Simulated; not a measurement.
LaMgGa: settings compared

Input:

```yaml
crystal:
  lattice:
    - [7.68734722, 0.0, 0.0]
    - [-3.84367361, 6.65744292, 0.0]
    - [0.0, 0.0, 4.64759903]
  atoms:
    - { symbol: Ga, position: [0.3333, 0.6667, 0.5] }
    - { symbol: Ga, position: [0.6667, 0.3333, 0.5] }
    - { symbol: Ga, position: [0.0, 0.0, 0.0] }
    - { symbol: Mg, position: [0.2415, 0.0, 0.5] }
    - { symbol: Mg, position: [0.7585, 0.7585, 0.5] }
    - { symbol: Mg, position: [0.0, 0.2415, 0.5] }
    - { symbol: La, position: [0.57829, 0.0, 0.0] }
    - { symbol: La, position: [0.42171, 0.42171, 0.0] }
    - { symbol: La, position: [0.0, 0.57829, 0.0] }
  symmetry: { tolerance: 0.0003 }
kpoints:
  mp_grid: { grid: [3, 3, 4], shift: [0, 0, 0] }
magnetization:
  spin_polarized: false
scf:
  occupations: { method: fermi_dirac, width: 0.0377 }
hamiltonian:
  pseudopotentials: { kind: paw }
  xc: r2scan
basis:
  ecutwfc: 500
output:
  forces: true
  stress: true
  eigenvalues: true
```

Run with:

```bash
dft run input.yaml --threads 1 --pin off --max-ram 2560MiB --backend cpu --events-out ev --progress --plain --runs-dir out
```

Origin of the cell: a database entry, scaled a little.

Output of this run (shortened):

```
Warning: the atoms were moved onto the symmetric positions of the space group found under crystal.symmetry.tolerance 3.0e-4 (fractional; no operation is sought that the atoms, as they stand i […]
Pseudopotentials: kind: paw
Pseudopotential: Ga, paw, valence charge 13, recommended cutoff 500 eV (meta_gga), Ga.paw
Pseudopotential: Mg, paw, valence charge 10, recommended cutoff 500 eV (meta_gga), Mg.paw
Pseudopotential: La, paw, valence charge 11, recommended cutoff 500 eV (meta_gga), La.paw
Functional definition: r2SCAN
  exchange = r2scan_x(k0 = k0, k1 = k1, a1 = a1)
  correlation = r2scan_c
Crystal: 9 atoms, lattice volume = 237.855 Å³
Basis set: ecut = 500 eV, 6035 PW (Γ), exchange–correlation on 240×240×144 points (64 copies of the dense FFT grid, shifted against one another)
Bands: 62, of which v1, the nominal top of the filled ones, is band 51 counted from 1 (50 counted from 0)
[… 12 lines left out …]
Initial density: superposition of atomic densities (neutral atoms: chi_scale 0, normalization atom), corrected by the library's trained network
Functional: x = r2scan, c = r2scan; τ floored in thin density (d = 2e-4 eV/Å³)
SCF iter   1: F=—  HF=-35948.782795 eV  Δρ=8.92e-3  dr2=3.32e-1  dr2_τ=1.18e-2  defer=3
SCF iter   2: F=—  HF=-35948.906717 eV  Δρ=4.47e-3  dr2=1.10e-1  dr2_τ=1.22e-3  defer=27
SCF iter   3: F=—  HF=-35948.887499 eV  Δρ=2.27e-3  dr2=2.38e-2  dr2_τ=3.37e-4  defer=27
SCF iter   4: F=—  HF=-35948.882914 eV  Δρ=6.20e-4  dr2=1.46e-3  dr2_τ=3.72e-5  defer=27
SCF iter   5: F=—  HF=-35948.883005 eV  Δρ=2.30e-4  dr2=2.71e-4  dr2_τ=4.44e-6  defer=29
SCF iter   6: F=—  HF=-35948.883065 eV  Δρ=7.39e-5  dr2=2.07e-5  dr2_τ=2.04e-7  defer=29
SCF iter   7: F=—  HF=-35948.882978 eV  Δρ=3.55e-5  dr2=3.41e-6  dr2_τ=2.29e-8  defer=29
SCF iter   8: F=—  HF=-35948.882979 eV  Δρ=2.36e-5  dr2=1.70e-6  dr2_τ=1.16e-8  defer=29
SCF iter   9: F=—  HF=-35948.882978 eV  Δρ=9.61e-6  dr2=4.05e-7  dr2_τ=2.33e-9  defer=29
SCF iter  10: F=-35948.882978 eV  HF=-35948.882978 eV  Δρ=3.17e-6  dr2=4.79e-8  dr2_τ=1.41e-10
SCF 1 converged in 10 iterations: F = -35948.882978 eV  dr2 = 4.79e-8
SCF converged after 10 iterations
Free energy (F): -35948.882978 eV
Harris-Foulkes:  -35948.882978 eV  (|F-HF|=1.99e-8)
Internal energy: -35948.863085 eV  (E = F + TS)
E sigma→0 (E₀):  -35948.873032 eV
Entropy (-TS):   -0.019894 eV (-2.210 meV/atom)
Fermi energy:    8.958203 eV
--- Per-component energies (eV) ---
  E_band       = -1369.869897
  E_kinetic    = 1140.158437
  E_local      = -12037.995329  (includes V_loc(G=0)·N_el)
  E_nonlocal   = 1838.388209
  E_hartree    = 4997.846455
  E_xc         = -662.470007
  E_vxc        = -774.672291  (∫ρ·V_xc dr)
  E_paw        = -23201.382509  (= ΣΔE_a)
  E_vpaw       = -1573.379849  (= ΣTr[D̂ρ^β])
  E_aug_tail   = -0.000129  (compensation charges beyond the density's cutoff)
  E_vtau       = 41.947764  (kinetic-family band-sum trace: ∫τ·v_τ [+ j·A + Jᵃ·Aᵃ] dr)
  E_ewald      = -8021.575914
  E_core_change = -1.832297  (= ΣΔE_core)
  E_smearing   = -0.019894  (= −TS)
  Σ components = -35948.882978   (vs F -35948.882978, Δ=0.00e0)
--- Forces (eV/Å), atoms counted from 1 ---
  atom   1  Ga     0.000000    -0.000000     0.000000
[… 3 lines left out …]
  atom   5  Mg     0.007072     0.012250     0.000000
  atom   6  Mg     0.007072    -0.012250     0.000000
  atom   7  La    -0.024027     0.000000     0.000000
  atom   8  La     0.012013     0.020808     0.000000
  atom   9  La     0.012013    -0.020808     0.000000
  max |Σ_I F_I| component: 9.19e-17 eV/Å
--- Stress (GPa, compression-positive) ---
       -1.859147       0.000000       0.000000
        0.000000      -1.859147       0.000000
        0.000000       0.000000      -0.885996
  P = ⅓ Tr σ = -1.5348 GPa (-15.348 kbar)
```

The same input was run again with these changes:

1. `basis.ecutrho_ratio` default → 12
2. `scf.algorithm` default → direct_min
3. `hamiltonian.hubbard` default → { sites: [{ species: La, l: f, u_eff: 5.0 }], double_counting: fll }; `basis.ecutwfc` 500 → "800 eV"
4. `total_charge` default → 1; `crystal.symmetry` { tolerance: 0.0003 } → { detect: false }

```csv
run,end,SCF iterations,P (GPa),max force component (eV/Å),gap on mesh (eV),moment (μB),ΔE(σ→0) (meV/atom)
base,converged,10,-1.53,0.024,none,–,0
1,input refused,0,–,–,–,–,–
2,converged,7,-1.53,0.024,none,–,0.00
3,converged,11,-1.07,0.051,none,–,–
4,converged,10,–,0.100,none,–,–
```

Energies are compared only where functional, datasets, charge and starting cell are the same.

Caveats of the base run: no spin-orbit coupling, though heavy elements are present; the k mesh is coarse if the cell is a metal.

Run 4: charged cell with a uniform background, whose pressure depends on convention; no moments, though an odd count or open d shells may carry them.

The base run took 58 s on 1 thread of AMD EPYC 7R43 64-Core Processor (Zen 3), on a shared host, peak memory 1.1 GiB, from the program's own first density.
